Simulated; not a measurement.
TiPd:

```
Pd Ti
1.0
     2.81471    0.00000    0.00000
     0.00000    2.81471    0.00000
     0.00000    0.00000    3.86576
Pd Ti
1 1
Direct
  0.50000 0.50000 0.50000
  0.00000 0.00000 0.00000
```

The cell comes from a database or a generator and needn't be the stable form of this composition.

| Quantity | Value |
| --- | --- |
| Program | unnamed code |
| Task | relaxation of cell and atoms |
| Functional | LDA |
| Potentials or basis | built-in PAW |
| Cutoff | 420 eV (not typed: the program's choice for these potentials) |
| k mesh | 9 × 9 × 7 |
| Occupations | fermi-dirac, width 0.05 eV |
| Spin | no spin polarisation |

At the start: volume 15.31 Å³/atom.

Where does the relaxation end?

It ends after 6 steps and the volume is 14.51 Å³/atom (-5.2 %); space group P4/mmm (No. 123, to 0.05 Å).

Step by step:
```
step  energy change (eV)  largest force (eV/Å)  volume (Å³)
   1              0.0000                0.0000        30.63
   2             -0.0068                0.0000        27.67
   3             -0.0479                0.0000        29.16
   4             -0.0483                0.0000        29.03
   5             -0.0483                0.0000        29.02
   6             -0.0479                0.0000        29.02
```

Final structure:
```yaml
crystal:
  lattice:
    - [2.76503, 0.00000, 0.00000]
    - [0.00000, 2.76503, 0.00000]
    - [0.00000, 0.00000, 3.79618]
  atoms:
    - { symbol: Pd, position: [0.50000, 0.50000, 0.50000] }
    - { symbol: Ti, position: [0.00000, 0.00000, 0.00000] }
```

Caveat: the plane-wave basis is chosen anew once the cell has moved, so the energies of steps on either side of that aren't comparable; the PAW data sets come from PBE, with cores solved anew for the run's functional, which leaves a small shift of forces and pressure.

Timing: the LDA cell relaxation behind this (2 atoms in its input) took 3.9 s of wall time on 2 threads of Intel Xeon 6975P-C (Granite Rapids), with a peak memory of 0.37 GiB. Command: `dft run input.yaml --threads 2 --pin off --max-ram 5632MiB --backend cpu --events-out ev --progress --plain --runs-dir out`. The host was shared with other jobs. The program was a development build.
